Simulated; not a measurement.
# E(q) of GdTl (Pm-3m)

```yaml
crystal:
  lattice:
    - [3.81356, 0.00000, 0.00000]
    - [0.00000, 3.81356, 0.00000]
    - [0.00000, 0.00000, 3.81356]
  atoms:
    - { symbol: Gd, position: [0.00000, 0.00000, 0.00000] }
    - { symbol: Tl, position: [0.50000, 0.50000, 0.50000] }
```

The source of the geometry is a structure from the Materials Project; atoms and cell stay fixed.

Settings: PBE, 8×8×8 k mesh, Fermi–Dirac smearing of 0.08 eV. PAW means the program on its default frozen-core files; LAPW is all-electron LAPW. Site moments are integrated in spheres about the atoms, whose radii differ between the methods. Start moments of the first PAW run (μB): Gd1 7.1.

Flat spirals without spin–orbit coupling: moments start in the xy plane and turn about z by q·R from cell to cell, and their directions inside a cell are free. q runs from Γ to X = (0.000, 0.500, 0.000) in reciprocal cell vectors. Energies count from each method's run at q = 0. Each q is a vector of the k mesh, and the mesh is shifted by q/2 where needed, so that both spin components are sampled on the same points as at q = 0. In the program a GGA is taken by the program's default for non-collinear spins.

```
fraction of Γ–X  q (1/Å)  ΔF PAW (meV/cell)  ΔF LAPW (meV/cell)  largest moment, PAW (μB)
          0.000    0.000                0.0                 0.0                      7.07
          0.250    0.206                  ?                   –                      7.09
          0.500    0.412                  ?                   –                      7.11
          0.750    0.618               +0.5                +0.6                      7.11
          1.000    0.824               -0.6                -0.5                      7.11
```

Q: Give the missing entry: row "0.250", column "ΔF PAW (meV/cell)".

A: +0.8.

Q: What belongs in the row "0.500", column "ΔF PAW (meV/cell)"?

A: +1.8.

The lowest point lies at 1.000 of the way, 0.6 meV/cell under q = 0, which this mesh may not resolve.

Q: A further pair of PAW runs: cone of 30 degrees at 0.5 of the way from Γ to X (directions held, energy taken at the target), against the same at q = 0. What is the energy difference?

A: -0.1 meV/cell, with a largest moment of 7.08 μB.

Without U a semilocal functional puts the f levels too near the Fermi level, which can change moments and the order of magnetic states; site and cell moments are spin moments. Spin–orbit coupling is left out although heavy atoms are present. In at least one run the program's final test of stability wasn't made or came to no verdict. With open f shells a run can end in a state that isn't the lowest. These are results for the start and cell typed. The real compound can order otherwise, in a larger cell, or not at all, since semilocal functionals without spin fluctuations often overstate magnetism; near a collapse of the moment, mesh and smearing move it by tens of per cent.

Time and hardware: 10 timed runs behind this (inputs of 2 atoms) took 28 s to 6.6 min of wall time each (median 1.8 min), on 2 threads of Arm Neoverse V1. Launch command: `dft run input.yaml --threads 2 --pin off --max-ram 5120MiB --backend cpu --events-out ev --progress --plain --runs-dir out`. The hosts were shared, so the times are rough. The program was a development build.
